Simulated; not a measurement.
**Moment against volume in GdTe (Fm-3m)**

The reference geometry is a structure from the Materials Project; nothing is relaxed.

The runs share PBE, 11×11×11 k mesh, Fermi–Dirac smearing of 0.03 eV. PAW means the program on its default frozen-core files; LAPW is all-electron LAPW. Site moments are integrated in spheres about the atoms, whose radii differ between the methods.

The first input and its command:

```yaml
crystal:
  lattice:
    - [0.0, 3.1129287316, 3.1129287316]
    - [3.1129287316, 0.0, 3.1129287316]
    - [3.1129287316, 3.1129287316, 0.0]
  atoms:
    - { symbol: Gd, position: [0.0, 0.0, 0.0], spin: 7.0 }
    - { symbol: Te, position: [0.5, 0.5, 0.5] }
magnetization:
  spin_polarized: true
kpoints:
  mp_grid: { grid: [11, 11, 11] }
scf:
  occupations: { method: fermi_dirac, width: 0.03 }
hamiltonian:
  xc: pbe
  pseudopotentials: { kind: paw }
output:
  forces: true
  stress: true
  eigenvalues: true
  populations: true
```

Command: `dft run input.yaml --threads 1 --pin off --max-ram 3072MiB --backend cpu --events-out ev --progress --plain --runs-dir out`

The input for «volume scaled by 0.86» by LAPW differs from it in these lines, output keys apart:

```diff
-    - [0.0, 3.1129287316, 3.1129287316]
-    - [3.1129287316, 0.0, 3.1129287316]
-    - [3.1129287316, 3.1129287316, 0.0]
+    - [0.0, 2.9602972951, 2.9602972951]
+    - [2.9602972951, 0.0, 2.9602972951]
+    - [2.9602972951, 2.9602972951, 0.0]
-  pseudopotentials: { kind: paw }
+  pseudopotentials: { kind: all_electron, lapw: { basis_error: 0.001 } }
```

The cell shown is scaled evenly to other volumes, and every spin-polarised run starts from the same moments.

The search for lower states is left at its default.

**Question.** Over V/V₀ from 0.66 to 1.25, do the moments collapse, and if so where?

**Answer.** The moments survive down to the smallest volume, V/V₀ = 0.66 at 59 GPa, where the largest is 6.73 μB.
```json
{"V/V₀": "0.66", "Å³/atom": "19.91", "M PAW (μB/cell)": "6.76", "M LAPW (μB/cell)": "–", "largest site moment, PAW (μB)": "6.73", "P PAW (GPa)": "59.1", "P LAPW (GPa)": "–", "F − F(unpolarised), PAW (meV/atom)": "-3345"}
{"V/V₀": "0.74", "Å³/atom": "22.32", "M PAW (μB/cell)": "6.79", "M LAPW (μB/cell)": "6.79", "largest site moment, PAW (μB)": "6.77", "P PAW (GPa)": "34.0", "P LAPW (GPa)": "34.0", "F − F(unpolarised), PAW (meV/atom)": "-3460"}
{"V/V₀": "0.8", "Å³/atom": "24.13", "M PAW (μB/cell)": "6.79", "M LAPW (μB/cell)": "–", "largest site moment, PAW (μB)": "6.79", "P PAW (GPa)": "21.6", "P LAPW (GPa)": "–", "F − F(unpolarised), PAW (meV/atom)": "-3509"}
{"V/V₀": "0.86", "Å³/atom": "25.94", "M PAW (μB/cell)": "6.79", "M LAPW (μB/cell)": "6.79", "largest site moment, PAW (μB)": "6.79", "P PAW (GPa)": "12.8", "P LAPW (GPa)": "12.8", "F − F(unpolarised), PAW (meV/atom)": "-3535"}
{"V/V₀": "0.92", "Å³/atom": "27.75", "M PAW (μB/cell)": "6.78", "M LAPW (μB/cell)": "–", "largest site moment, PAW (μB)": "6.78", "P PAW (GPa)": "6.6", "P LAPW (GPa)": "–", "F − F(unpolarised), PAW (meV/atom)": "-3545"}
{"V/V₀": "0.96", "Å³/atom": "28.96", "M PAW (μB/cell)": "6.77", "M LAPW (μB/cell)": "6.76", "largest site moment, PAW (μB)": "6.78", "P PAW (GPa)": "3.4", "P LAPW (GPa)": "3.4", "F − F(unpolarised), PAW (meV/atom)": "-3544"}
{"V/V₀": "1", "Å³/atom": "30.17", "M PAW (μB/cell)": "6.76", "M LAPW (μB/cell)": "6.75", "largest site moment, PAW (μB)": "6.77", "P PAW (GPa)": "0.9", "P LAPW (GPa)": "0.9", "F − F(unpolarised), PAW (meV/atom)": "-3539"}
{"V/V₀": "1.04", "Å³/atom": "31.37", "M PAW (μB/cell)": "6.76", "M LAPW (μB/cell)": "–", "largest site moment, PAW (μB)": "6.76", "P PAW (GPa)": "-1.2", "P LAPW (GPa)": "–", "F − F(unpolarised), PAW (meV/atom)": "-3531"}
{"V/V₀": "1.1", "Å³/atom": "33.18", "M PAW (μB/cell)": "6.75", "M LAPW (μB/cell)": "6.74", "largest site moment, PAW (μB)": "6.75", "P PAW (GPa)": "-3.5", "P LAPW (GPa)": "-3.4", "F − F(unpolarised), PAW (meV/atom)": "-3515"}
{"V/V₀": "1.25", "Å³/atom": "37.71", "M PAW (μB/cell)": "6.77", "M LAPW (μB/cell)": "6.76", "largest site moment, PAW (μB)": "6.73", "P PAW (GPa)": "-6.7", "P LAPW (GPa)": "-6.6", "F − F(unpolarised), PAW (meV/atom)": "-3462"}
```

**Question.** How fast does the largest site moment change with volume about V₀?

**Answer.** d ln m/d ln V ≈ ln(6.760/6.776)/ln(1.04/0.96) = -0.03. A value this small marks a localised or saturated moment.

**Question.** Fit a third-order Birch–Murnaghan equation to the PAW pressures of the magnetic runs between 0.85 and 1.11 V₀. What are the zero-pressure volume and bulk modulus?

**Answer.** V = 30.65 Å³/atom (1.016 V₀), B = 53 GPa, B′ = 4.5, with a worst miss of 0.01 GPa. Cell shape and inner coordinates are held, so these aren't the relaxed crystal's values unless symmetry fixes them.

Without U a semilocal functional puts the f levels too near the Fermi level, which can change moments and the order of magnetic states; site and cell moments are spin moments.  Spin–orbit coupling is left out although heavy atoms are present. With open f shells a run can end in a state that isn't the lowest. These are results for the start and cell typed. The real compound can order otherwise, in a larger cell, or not at all, since semilocal functionals at zero temperature often overstate magnetism.

Time and hardware: 26 timed runs behind this (inputs of 2 atoms) took 3.8 to 85 s of wall time each (median 20 s), on one thread of Arm Neoverse V1. The hosts were shared, so the times are rough. The program was a development build.
